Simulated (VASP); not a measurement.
LiTaO3: phonons with PBEsol

Crystal: LiTaO3.

```
Li Ta O
1.0
     2.57068    1.48419    4.59017
    -2.57068    1.48419    4.59017
     0.00000   -2.96837    4.59017
Li Ta O
2 2 6
Direct
  0.28258 0.28258 0.28258
  0.78258 0.78258 0.78258
  0.99931 0.99931 0.99931
  0.49931 0.49931 0.49931
  0.11739 0.36604 0.72578
  0.72578 0.11739 0.36604
  0.36604 0.72578 0.11739
  0.22578 0.86604 0.61739
  0.86604 0.61739 0.22578
  0.61739 0.22578 0.86604
```

```yaml
Program: VASP 6.6.1
Task: phonons
Functional: PBEsol
Potentials_or_basis: VASP PAW PBE potentials, release 64 (Li_sv, Ta_pv, O)
Cutoff: 600 eV
k_mesh: 6 × 6 × 6
Occupations: gaussian, width 0.03 eV
Spin: no spin polarisation
By_perturbation_theory: no
Further_INCAR_settings: ALGO = Normal; EDIFF = 1e-08; IBRION = 6; POTIM = 0.015; NSW = 1
```

- Highest phonon frequency at Γ, LO-TO splitting left out: 907 cm⁻¹

Phonon frequencies in cm⁻¹ (negative: imaginary):
| q point | frequencies |
| --- | --- |
| (0.000, 0.000, 0.000) | 0 0 0 141 141 176 191 191 202 245 245 258 280 314 314 364 366 366 379 379 384 441 450 450 581 581 583 666 666 907 |

It took 19 min on 4 MPI ranks on Intel(R) Xeon(R) 6975P-C (Granite Rapids), on a shared host, peak memory 0.92 GiB a rank.

 Spin-orbit coupling is left out, which matters for the levels of Ta.
